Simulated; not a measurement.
TiRu, DFT, PBEsol, PAW with the program's default frozen-core files, scalar-relativistic, run on 1 thread of Arm Neoverse V2 on a shared host.

The geometry is COD entry 1527977, unchecked; take it as a test cell. The listed cell was then made from it by scaling, straining or moving an atom.

Command: `dft run input.yaml --threads 1 --pin off --max-ram 3072MiB --backend cpu --events-out ev --progress --plain --runs-dir out`

```yaml
crystal:
  lattice:
    - [3.067, 0.0, 0.0]
    - [0.0, 3.067, 0.0]
    - [0.0, 0.0, 3.12834]
  atoms:
    - { symbol: Ti, position: [0.5, 0.5, 0.5] }
    - { symbol: Ru, position: [0.0, 0.0, 0.0] }
kpoints:
  mp_grid: { grid: [12, 12, 12] }
scf:
  occupations: { method: fermi_dirac, width: 0.05 }
hamiltonian:
  xc: pbesol
  pseudopotentials: { kind: paw }
output:
  forces: true
  stress: true
  eigenvalues: true
  efg: { contact_densities: true }
```

(1) How large is the problem that the program sets up?

(2) About how long does it take, and how much memory does it use?

(3) And the same cell and mesh by crystal-made all-electron datasets, asked for forces, stress, eigenvalues, efg, on the same hardware?

Answers

(1) 196 irreducible k-points, 595 plane waves at Γ, 18 bands.

(2) 8.4 s of wall time for 6 SCF iterations, with a peak of 0.43 GiB. Times on shared machines scatter by tens of per cent.

(3) 19 s, peak memory 0.64 GiB.
